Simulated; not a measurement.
H: what changed settings do

All trials start from this input:

```yaml
crystal:
  lattice:
    - [2.6496387389, 0.0, 0.0]
    - [0.0, 2.6496387389, 0.0]
    - [0.0, 0.0, 0.98049292]
  atoms:
    - { symbol: H, position: [0.0, 0.0, 0.5] }
basis:
  ecutwfc: 420
kpoints:
  mp_grid: { grid: [8, 8, 22] }
hamiltonian:
  xc: pbe
scf:
  occupations: { method: gaussian, width: 0.1 }
output:
  forces: true
  stress: true
  eigenvalues: true
```

Command:

```bash
dft run input.yaml --threads 1 --pin off --max-ram 1331MiB --backend cpu --events-out ev --progress --plain --runs-dir out
```

The run converges in 6 SCF iterations on 180 irreducible k-points: pressure 1.76 GPa, no gap.

These settings were drawn at random to show what each does; none of the numbers is a converged property of the crystal. Each trial's input is given as a difference from the reference's; energies are extrapolated to zero smearing where there is one, and pressure is positive in compression. Charged cells sit in a uniform background, and their pressures hang on that convention.

Trial 1:

```diff
 scf:
-  occupations: { method: gaussian, width: 0.1 }
+  occupations: { method: cold, width: 0.0014 }
```

How does this run end?

The run converges in 5 SCF iterations on 180 irreducible k-points: the reference's energy to 0.01 meV per atom, pressure 1.76 GPa, no gap.

Trial 2:

```diff
 scf:
-  occupations: { method: gaussian, width: 0.1 }
+  occupations: { method: tetrahedron_uncorrected }
+  n_extra_bands: 30
```

What does the program give?

The run converges in 6 SCF iterations on 180 irreducible k-points: energy 69.8 meV per atom above the reference, pressure 2.61 GPa, no gap. It warns that the printed bands weren't solved further after the SCF.

Trial 3:

```diff
 hamiltonian:
-  xc: pbe
+  xc: revpbe
 scf:
+  mixing: { ndim: 4, globalisation: backtrack }
+  initial_density: { chi_scale: 0, normalization: atom }
+  max_iter: 88
+accuracy: low
```

What happens?

The run converges in 5 SCF iterations on 180 irreducible k-points: pressure 2.37 GPa, no gap.

Trial 4 (the one atom moved, which only shifts the crystal as a whole):

```diff
 crystal:
   atoms:
-    - { symbol: H, position: [0.0, 0.0, 0.5] }
+    - { symbol: H, position: [-0.1337772391, 0.0868899042, 0.4702567969] }
 basis:
-  ecutwfc: 420
+  ecutwfc: "13 Ha"
 scf:
-  occupations: { method: gaussian, width: 0.1 }
+  occupations: { method: cold, width: "0.01 Ry" }
+  max_iter: 300
```

How does this run end?

The run converges in 5 SCF iterations on 180 irreducible k-points: energy 6.24 meV per atom above the reference, pressure 1.86 GPa, no gap. It warns that the cutoff lies under the recommended one, 420 eV for these potentials.

Trial 5:

```diff
+total_charge: -1
 basis:
-  ecutwfc: 420
+  ecutwfc: "25 Ry"
 kpoints:
+  band_path: { path: ["Γ", KK, X], npoints: 5 }
 hamiltonian:
-  xc: pbe
+  xc: lda
 scf:
-  occupations: { method: gaussian, width: 0.1 }
+  occupations: { method: fermi_dirac }
+  lower_state_search: standard
+  max_iter: 55
```

How does this run end?

The program refuses the input:

```text
Error: YAML parse error: error: line 13 column 22: kpoints.band_path.path[1]: unknown high-symmetry label `KK` — for an off-label point use a fractional reciprocal coordinate `[kx, ky, kz]`, each a number such as 0.5 or 1/3
```

Next try, with these keys changed back:

```diff
 kpoints:
-  band_path: { path: ["Γ", KK, X], npoints: 5 }
```

The run converges in 7 SCF iterations on 180 irreducible k-points: pressure 25.55 GPa (with the neutralising background of the charged cell), no gap. It warns that the cutoff lies under the recommended one, 420 eV for these potentials.

Trial 6:

```diff
 basis:
-  ecutwfc: 420
+  ecutrho_ratio: 10
 kpoints:
-  mp_grid: { grid: [8, 8, 22] }
+  mp_grid: { kspacing: 1.2 }
 scf:
-  occupations: { method: gaussian, width: 0.1 }
+  occupations: { method: methfessel_paxton, width: 0.088 }
```

What happens?

The run converges in 5 SCF iterations on 12 irreducible k-points: energy 268 meV per atom below the reference, pressure -0.64 GPa, no gap.

Trial 7 (volume scaled):

```diff
 crystal:
   lattice:
-    - [2.6496387389, 0.0, 0.0]
-    - [0.0, 2.6496387389, 0.0]
-    - [0.0, 0.0, 0.98049292]
+    - [2.9138725019, 0.0, 0.0]
+    - [0.0, 2.9138725019, 0.0]
+    - [0.0, 0.0, 1.0782720361]
 kpoints:
-  mp_grid: { grid: [8, 8, 22] }
+  mp_grid: { grid: [8, 8, 18] }
 scf:
+  n_extra_bands: 12
```

What happens?

The run converges in 6 SCF iterations on 150 irreducible k-points: energy 28.8 meV per atom above the reference, pressure -5.96 GPa, no gap.

Trial 8:

```diff
+total_charge: 1
 scf:
-  occupations: { method: gaussian, width: 0.1 }
+  occupations: { method: fermi_dirac, width: "0.005 Ry" }
```

What does the program give?

The program refuses the input:

```text
Error: inconsistent input (total_charge): 1 leaves 0.000 electrons of the 1 valence electrons — a charged cell must keep at least one electron
```

Next try, with these keys changed back:

```diff
-total_charge: 1
```

The run converges in 6 SCF iterations on 180 irreducible k-points: the reference's energy to 0.01 meV per atom, pressure 1.76 GPa, no gap.

Wall time of the runs, where recorded: LDA single point, 1.6 s; PBE single point (7 runs), 0.45 to 3.6 s each; revPBE single point, 1.8 s. They ran on one thread (processor not recorded). Each time covers all that its run computed. The program was a development build.
